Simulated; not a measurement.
**Nuclear-site quantities of Zr$_{2}$Cu as the cell is scaled**

```xyz
3
Lattice="-1.6102 1.6102 5.5916 1.6102 -1.6102 5.5916 1.6102 1.6102 -5.5916" Properties=species:S:1:pos:R:3 pbc="T T T"
Zr    0.0000    0.0000    3.8023
Zr    0.0000    0.0000    7.3809
Cu    0.0000    0.0000    0.0000
```

Atom numbers follow the list: Zr1, Zr2, Cu3.

Conventional cell: a = 3.220 Å, b = 3.220 Å, c = 11.183 Å, α = 90.00°, β = 90.00°, γ = 90.00°. Around Zr (atom 1) lie 4 Cu at 2.90 Å and 8 Zr at 3.04 to 3.22 Å. Cu (atom 3) has 8 Zr at 2.90 Å and 4 Cu at 3.22 Å as nearest neighbours.

The cell comes from COD entry 1524981, which wasn't checked; take it as a given geometry.

Spin polarisation is left out, and whether a magnetic state lies lower isn't shown here.

These are results of DFT, LDA, all-electron PAW with datasets made for the crystal, scalar-relativistic, not measurements.

Numerical set-up: a Γ-centred 14×14×14 k mesh, Fermi–Dirac smearing of 0.05 eV, cutoff 240 eV (chosen by the program for this cell), no spin polarisation.

The contact density is the mean electron density over the nuclear volume; its changes follow the s electrons' response to bonding and compression. Changes below are taken from the unscaled cell, where it is 488450 e/Å³ at Zr1, 146862 e/Å³ at Cu3.

| V/V(cell) | P (GPa) | Δρ(0) Zr1 (e/Å³) | Δρ(0) Cu3 (e/Å³) |
| --- | --- | --- | --- |
| 0.9400 | 1.0 | 1.95 | 2.40 |
| 0.9600 | -1.6 | 1.27 | 1.57 |
| 0.9800 | -3.9 | 0.63 | 0.77 |
| 0.9900 | -5.0 | ? | 0.38 |
| 1.0000 | -6.0 | 0.00 | 0.00 |
| 1.0100 | -7.0 | -0.31 | -0.38 |
| 1.0200 | -7.9 | -0.61 | -0.75 |
| 1.0400 | -9.6 | ? | -1.51 |
| 1.0600 | -11.2 | -1.84 | ? |

**Question.** What belongs in the row "0.9900", column "Δρ(0) Zr1 (e/Å³)"?

**Answer.** 0.31.

**Question.** Give the missing entry: row "1.0400", column "Δρ(0) Zr1 (e/Å³)".

**Answer.** -1.28.

**Question.** Fill in "Δρ(0) Cu3 (e/Å³)" for the row "1.0600".

**Answer.** -2.21.

The datasets are made afresh for each cell, so very small changes are uncertain.

Cost: 9 timed runs behind this (inputs of 3 atoms) took 67 to 84 s of wall time each (median 74 s), on one thread of Arm Neoverse V1. Launch command: `dft run input.yaml --threads 1 --pin off --max-ram 4096MiB --backend cpu --events-out ev --progress --plain --runs-dir out`. The hosts were shared, and the program was a development build.
